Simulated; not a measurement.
Defect calculation, host SiC

Method: DFT PBE, scalar-relativistic, plane waves, PAW. Run with 420 eV cutoff, 2×2×2 k-mesh, shifted by half a step, Gaussian smearing of 0.01 eV, collinear spin.

Host crystal, relaxed:

```xyz
4
Lattice="3.0919 0.0000 0.0000 -1.5460 2.6777 0.0000 0.0000 0.0000 5.0743" Properties=species:S:1:pos:R:3 pbc="T T T"
Si    0.0000    1.7851    2.5350
Si    1.5460    0.8926    5.0722
C     0.0000    1.7851    4.4421
C     1.5460    0.8926    1.9050
```

Supercell of 48 atoms, rows in host cell vectors: -2 0 -1; 2 2 -1; 0 -2 -1. Atoms relax at the host's cell, keeping the symmetry that the supercell leaves at the site. The cell is small, so energies carry finite-size errors of tenths of an eV. The host's Kohn–Sham gap is 2.31 eV. Atoms are taken from and returned to the elements' standard states. Charged cells are corrected for image charges with the computed static dielectric tensor (mean 10.6) and aligned with the host's potential at far atoms (alignment terms reach 0.11 eV; the program doubts the alignment in some charges, where it is up to 0.04 eV). No band-filling term is added, and the Fermi level counts from the host's valence band top.

The defect is a foreign atom on a Si site at (0.333, 0.667, 0.500) of the host cell.

```json
{"charge": "+1", "E_f at the valence band top (eV)": "5.24", "over the neutral state (eV)": "0.02", "moment (μB)": "2.00", "largest move (Å)": "0.11", "atoms near the site": "4 C at 2.00 Å"}
{"charge": "0", "E_f at the valence band top (eV)": "5.22", "over the neutral state (eV)": "0.00", "moment (μB)": "3.00", "largest move (Å)": "0.12", "atoms near the site": "4 C at 2.01 Å"}
{"charge": "-1", "E_f at the valence band top (eV)": "5.93", "over the neutral state (eV)": "0.71", "moment (μB)": "2.00", "largest move (Å)": "0.15", "atoms near the site": "1 C at 2.00 Å, 3 C at 2.03 Å"}
```

Among the charges computed the stable one is 0 at the valence band top, changing to -1 at 0.71 eV. In charge +1 the extra carrier would gain by moving to a band edge of the host, so it isn't bound in the gap. In charge +1 the cell has partly filled bands: a level of the defect may be part filled, the carrier may sit in the host's bands, or levels may cross between the k points, so transitions that involve it are doubtful.

Q: Which element is it? Judge by the nearest distance in charge 0 and covalent radii.
A. F
B. Pb
C. Ag
D. Cu
E. Cl

A: D. The nearest neighbour is C at 2.01 Å, and the summed covalent radii with C are 2.21 Å for Ag, 1.78 Å for Cl, 2.08 Å for Cu, 1.33 Å for F, 2.22 Å for Pb, so Cu fits best. Bonds can miss such sums by a tenth of an ångström or more.

Timing: 7 of the runs behind this took 1.4 to 79 s of wall time each (median 5.4 s), on 1 to 4 threads of AMD EPYC 9R14 (Zen 4), where recorded. For example: PBE single point, 2.6 s on 4 threads; PBE relaxation (3 runs), 56 to 79 s each on 4 threads. Launch command of the longest: `dft run input.yaml --threads 4 --pin off --max-ram 6144MiB --backend cpu --events-out ev --progress --plain --runs-dir out`. Each time covers all that its run computed. Some machines were shared with other jobs. The program was a development build.
